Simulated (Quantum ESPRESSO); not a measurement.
Runs of Quantum ESPRESSO 7.5 on InP. The structure is hexagonal, space group P6_3mc (No. 186). Conventional cell: a = 4.168 Å, b = 4.168 Å, c = 6.840 Å, α = 90.00°, β = 90.00°, γ = 120.00°. In (site symmetry 3m) is surrounded by 4 P at 2.55 to 2.56 Å. P (site symmetry 3m) has 4 In at 2.55 to 2.56 Å as nearest neighbours. Measurements of this composition are mostly on another form, of space group No. 216.

| task | level | potentials or basis | spin | k mesh | smearing | SCF threshold | q mesh for exact exchange | cutoff for exact exchange | symmetry | mesh quality | gap on the mesh (eV) | pressure (GPa) |
| --- | --- | --- | --- | --- | --- | --- | --- | --- | --- | --- | --- | --- |
| single point | PBE | SG15 PBE 1.2 | off | 4 × 4 × 2 | fermi-dirac 0.05 eV | 8e-10 Ry | - | - | - | coarse | 0.65 | 1.9 |
| band structure | PBE | PseudoDojo 0.4 FR PBE standard | SOC, no magnetisation | 7 × 7 × 4 | fermi-dirac 0.05 eV | 8e-10 Ry | - | - | - | not flagged | 0.63 | 1.8 |
| single point | r2SCAN0 | SG15 PBE 1.2 | off | 4 × 4 × 2 | fixed | 1e-07 Ry | 4 × 4 × 2 | 1904.8 eV | off | coarse | (a) | - |
| band structure | PBE | PseudoDojo 0.4.1 SR PBE standard | off | 7 × 7 × 4 | fermi-dirac 0.05 eV | 8e-10 Ry | - | - | - | not flagged | 0.65 | 1.8 |

Alike in all rows: cell as given; cutoff (eV) 952.

Problem. Estimate the missing entries.

Solution. (a) 1.90.

Caveats: some runs use coarse meshes; spin-orbit coupling is left out, which moves the levels of the heavy elements (some runs); some levels on the path didn't converge (some runs); the potentials were made for another functional, which shifts forces and pressure (some runs); this program's forces and stress for hybrids aren't reliable and aren't listed (some runs).

A k mesh can miss the band edges, and rows without SOC leave out spin-orbit coupling on In.

Wall time of the runs with 4 atoms in the input: PBE single point, 18 s on 2 MPI ranks; PBE band structure, 5.1 min on one thread; PBE band structure with spin-orbit coupling, 25 min on one thread; r2SCAN0 single point, 27 min on 2 MPI ranks. They ran on Arm Neoverse V1 or Arm Neoverse V2. Launch command of the longest: `OMP_NUM_THREADS=1 mpirun -n 2 pw.x -nk 2 -in pw.in > pw.out`. The times give a sense of scale, and aren't a controlled comparison. The hosts were shared with other jobs.
